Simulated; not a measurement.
**O-17 NMR of the central transition in HPbBrO**

Cell: a Materials Project structure (computed, not necessarily an observed phase), atoms as given.

Space group Pnma (No. 62); a = 7.5047, b = 4.1485, c = 10.1790 Å.

```csv
site,Wyckoff,site symmetry,x,y,z
H,4c,.m.,0.2981,0.2500,0.6142
Pb,4c,.m.,0.1956,0.2500,0.9158
Br,4c,.m.,0.0544,0.7500,0.6798
O,4c,.m.,0.3777,0.2500,0.5383
```

One atom of each set is listed.

The numbers come from a DFT calculation (PBE, plane waves and PAW (field gradients read without the response of the frozen cores, which leaves them typically 4 to 6 % off), scalar-relativistic, 420 eV cutoff, Γ-centred 3×5×2 k-points, Fermi–Dirac smearing 0.02 eV).

O-17 has I = 5/2 and Q = -25.58 mb (Pyykkö 2018); at 16.4 T its Larmor frequency is ν₀ = 94.7 MHz. Only the quadrupole interaction is simulated: positions count from each site's isotropic chemical shift, and J coupling is left out, as are shift anisotropy and dipolar coupling, which fast spinning averages.

(1) Give C_Q, η, the quadrupolar product P_Q = |C_Q|(1 + η²/3)^½, the second-order isotropic shift and the breadth of the pattern (fast magic-angle spinning) for each O site.

## Answers

(1) 

```json
{"site": "O", "first shell": "1 H at 0.98 Å; also 3 Pb at 2.43–2.48 Å", "C_Q (MHz)": "-6.38", "η": "0.04", "P_Q (MHz)": "6.38", "δ_QIS (ppm)": "-27.2", "breadth (kHz)": "5.60"}
```

δ_QIS = −(ν_Q²/30ν₀²)[I(I+1) − 3/4](1 + η²/3) × 10⁶ ppm with ν_Q = 3|C_Q|/[2I(2I−1)]; it falls as 1/B₀² in ppm, and the breadth as 1/B₀ in kHz.

At O V_zz points along its bond to H (within 1°).

Timing: the run behind this (16 atoms in its input) took 26 s (wall time) on one thread of Intel Xeon Platinum 8259CL (Skylake/Cascade Lake), with a peak memory of 0.68 GiB. Launch command: `dft run input.yaml --threads 1 --pin off --max-ram 3072MiB --backend cpu --events-out ev --progress --plain --runs-dir out`. The host was shared with other jobs. The program was a development build.
